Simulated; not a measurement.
Runs of the program on ZnCu2SnSe4. The structure is tetragonal, space group I-42m (No. 121). Conventional cell: a = 5.688 Å, b = 5.688 Å, c = 11.338 Å, α = 90.00°, β = 90.00°, γ = 90.00°. Around Sn (site symmetry -42m) lie 4 Se at 2.54 Å. Se (site symmetry m) is surrounded by 1 Zn at 2.43 Å and 2 Cu at 2.44 Å and 1 Sn at 2.54 Å. Zn (site symmetry -42m) is surrounded by 4 Se at 2.43 Å. Cu (site symmetry -4) is surrounded by 4 Se at 2.44 Å.

| level | gap on the mesh (eV) | pressure (GPa) | relaxed volume (Å³/atom) |
| --- | --- | --- | --- |
| PBEsol | none | 0.0 | 22.64 |
| PBEsol+D3(BJ)-ATM | none | 0.0 | 22.01 |
| PBEsol+D4 | none | 0.0 | 22.18 |
| PBEsol+D3(BJ) | none | 0.0 | (a) |

Alike in all rows: task relaxation of cell and atoms; potentials or basis built-in PAW; no spin polarisation; cell relaxed; k mesh 7 × 7 × 7; cutoff (eV) 420; smearing fermi-dirac 0.05 eV.

Task: Estimate the missing entries.

Result: (a) 21.91.

Caveats: the plane-wave basis is chosen anew once the cell has moved, so the energies of steps on either side of that aren't comparable; the run has no spin polarisation; the PAW data sets come from PBE, with cores solved anew for the run's functional, which leaves a small shift of forces and pressure; pairwise dispersion overbinds metals, which lowers pressure and volume (some runs).

A k mesh can miss the band edges, and the runs leave out spin-orbit coupling on Se, Sn.

A gap of «none» marks a metal or a gap under the smearing width.

Run times: 4 timed runs behind this (inputs of 8 atoms) took 99 s to 2 min of wall time each, on 4 threads of Arm Neoverse V2. Among them: PBEsol cell relaxation, 99 s; PBEsol+D3(BJ) cell relaxation, 1.7 min; PBEsol+D4 cell relaxation, 2 min. Launch command: `dft run input.yaml --threads 4 --pin off --max-ram 11264MiB --backend cpu --events-out ev --progress --plain --runs-dir out`. Each time covers all that its run computed. The hosts were shared, and the program was a development build.
